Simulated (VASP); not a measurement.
CsGeCl3:

```
Cs Ge Cl
1.0
     3.84682    2.22096    3.17830
    -3.84682    2.22096    3.17830
     0.00000   -4.44192    3.17830
Cs Ge Cl
1 1 3
Cartesian
  0.0000 0.0000 9.5197
  0.0000 0.0000 4.9156
  1.7385 1.0037 6.1725
  -1.7385 1.0037 6.1725
  0.0000 -2.0074 6.1725
```

The cell comes from a database or a generator and needn't be the stable form of this composition.

| Property | Result |
| --- | --- |
| Program | VASP 6.6.1 |
| Task | single point |
| Functional | PBE |
| Potentials or basis | VASP PAW PBE potentials, release 64 (Cs_sv, Ge_d, Cl) |
| Cutoff | 520 eV |
| k mesh | 5 × 5 × 5 |
| Occupations | fermi-dirac, width 0.05 eV |
| Spin | no spin polarisation |

On this cell: pressure 1.0 GPa; largest force 0.344 eV/Å; band gap on the k mesh 2.83 eV, direct.

The same run follows on a disturbed copy (atoms moved at random, drawn with an rms of 0.05 Å):

```xyz
5
Lattice="3.8468 2.2210 3.1783 -3.8468 2.2210 3.1783 0.0000 -4.4419 3.1783" Properties=species:S:1:pos:R:3 pbc="T T T"
Cs   -0.0057    0.0136    9.5080
Ge   -0.0196   -0.0142    4.8873
Cl    1.7526    1.0194    6.1351
Cl   -1.7028    0.9959    6.1857
Cl    0.0452   -2.0327    6.1550
```

Task: What changes?

Result: The energy moves by -0.4 meV/atom; pressure 0.8 GPa; largest force 0.285 eV/Å; band gap on the k mesh 2.79 eV, direct.

Forces in eV/Å, atoms in the order of the input:
```
Cs   0.005 -0.009  0.004
Ge   0.164  0.004 -0.231
Cl   0.113  0.049  0.051
Cl  -0.243  0.100  0.109
Cl  -0.039 -0.145  0.068
```

Stress tensor (GPa, compression positive):
```
 0.96 -0.08 -0.18
-0.08  0.80  0.00
-0.18  0.00  0.74
```

Caveats: spin-orbit coupling is left out, which moves the levels of the heavy elements; an odd mesh through Γ misses points on the zone boundary, where band edges often lie.

Cost: of two timed runs behind this (PBE single point; inputs of 5 atoms), the shorter needed 1.9 min of wall time and the longer 5.4 min, on one MPI rank of Intel Xeon Platinum 8488C (Sapphire Rapids). Launch command: `mpirun -np 1 vasp_std > vasp.out`. The hosts were shared with other jobs.
